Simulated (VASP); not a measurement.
Crystal: CsI.

```
CELL_PARAMETERS angstrom
0.00000 3.90508 3.90508
3.90508 0.00000 3.90508
3.90508 3.90508 0.00000
ATOMIC_POSITIONS crystal
Cs 0.00000 0.00000 0.00000
I 0.50000 0.50000 0.50000
```

The cell comes from a database or a generator and needn't be the stable form of this composition.

```yaml
Program: VASP 6.6.1
Task: relaxation of cell and atoms
Functional: RPBE
Dispersion: D3
Potentials_or_basis: VASP PAW PBE potentials, release 64 (Cs_sv, I)
Cutoff: 600 eV
k_mesh: 6 × 6 × 6
Occupations: fermi-dirac, width 0.05 eV
Spin: no spin polarisation
```

At the start: pressure 0.9 GPa; volume 59.55 Å³/atom.

Problem. Where does the relaxation end?

Solution. Over 4 steps the energy falls by 13.7 meV/atom and the volume is 64.96 Å³/atom (+9.1 %); space group Fm-3m (No. 225, to 0.05 Å).

Step by step:
```tsv
step	energy change (eV)	largest force (eV/Å)	pressure (GPa)	volume (Å³)
1	0.0000	0.0000	0.88	119.10
2	-0.0218	0.0000	0.37	124.80
3	-0.0273	0.0000	-0.05	130.64
4	-0.0274	0.0000	0.00	129.91
```

Final structure:
```xyz
2
Lattice="0.0000 4.0198 4.0198 4.0198 0.0000 4.0198 4.0198 4.0198 0.0000" Properties=species:S:1:pos:R:3 pbc="T T T"
Cs    0.0000    0.0000    0.0000
I     4.0198    4.0198    4.0198
```

Caveat: the PAW data sets were made with another functional, which shifts forces and pressure a little.

The RPBE+D3 cell relaxation behind this (2 atoms in its input) needed 99 s (wall time) on one MPI rank of Intel Xeon Platinum 8375C (Ice Lake). Command: `mpirun -np 1 vasp_std > vasp.out`. The host was shared with other jobs, which can slow a run.
